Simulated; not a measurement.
A (010) slab of MoP$_{2}$ (Cmc2_1 (No. 36)), 12 planes, outer planes P (top) and P (bottom), with 12 atoms (Mo4P8) in a surface cell of A = 15.831 Å², as cut from the bulk:

```
CELL_PARAMETERS angstrom
3.16149 0.00000 0.00000
0.00000 5.00745 0.00000
0.00000 0.00000 25.14413
ATOMIC_POSITIONS crystal
P 0.00000 0.69661 0.29828
Mo 0.50000 0.99838 0.34673
P 0.00000 0.38001 0.35741
P 0.00000 0.88001 0.41938
Mo 0.50000 0.49838 0.43006
P 0.00000 0.19661 0.47851
P 0.50000 0.69661 0.52149
Mo 0.00000 0.99838 0.56994
P 0.50000 0.38001 0.58062
P 0.50000 0.88001 0.64259
Mo 0.00000 0.49838 0.65327
P 0.50000 0.19661 0.70172
```

Level of theory: DFT PBE, scalar-relativistic, plane waves, PAW. Cutoff 420 eV; k points 11×7×1 on the computed 12-atom cell (Γ-centred); Gaussian smearing, width 0.10 eV; no spin polarisation.

Against the same 12 atoms in the bulk, the slab as cut lies 2.695 eV higher and the relaxed slab 2.536 eV higher.

Task: Work out the surface energy before and after relaxation.

Result: The slab has two faces, so γ = (E_slab − N·E_bulk)/(2A), the mean of both. As cut: 2.695/(2 × 15.831) = 0.0851 eV/Å², and 1 eV/Å² = 16.02 J/m², so γ = 1.36 J/m². Relaxed: 2.536/(2 × 15.831) = 0.0801 eV/Å² = 1.28 J/m². Relaxation recovers 6 % of the cost of cutting.

Task: What is the ideal work of this cut, per area?

Result: Griffith's ideal work is 2γ: 2.73 J/m² if the new faces stay rigid, 2.57 J/m² if they relax. Other cuts parallel to this plane can cost less. One thickness was run, 12 planes, so γ can still shift with it.

The cut passes between neighbouring P planes but severs Mo–P bonds, not P–P bonds. In the unrelaxed geometry, each outermost P atom loses a Mo neighbour across the cut while keeping its short bond to a P atom further in. The cost of 1.36 J/m² per face therefore mainly reflects lost Mo d–P p covalency, with the P–P pairs left whole. The remaining Mo–P and P–P bonds probably hold the surface atoms near their bulk sites, which would explain why relaxation recovers only 6 % of the energy.

Although the crystal is polar, its polar axis lies in the surface plane, and a twofold screw operation maps one face of the slab onto the other. The mean γ is thus the energy of each face as cut, and remains so after relaxation if that symmetry is kept. Reconstructions with a period longer than the surface cell were not accessible here and could lower the relaxed value further.

Wall time of the runs, where recorded: PBE single point (2 runs, 6 to 12 atoms), 14 to 47 s each on one thread of Intel Xeon 6975P-C (Granite Rapids); PBE cell relaxation (6 atoms), 2.6 min on 2 threads of Arm Neoverse V2; PBE relaxation (12 atoms), 3.6 min on one thread of Intel Xeon 6975P-C (Granite Rapids). Launch command of the longest: `dft run input.yaml --threads 1 --pin off --max-ram 2560MiB --backend cpu --events-out ev --progress --plain --runs-dir out`. This isn't a like-for-like benchmark. The hosts were shared, so the times are rough. The program was a development build.
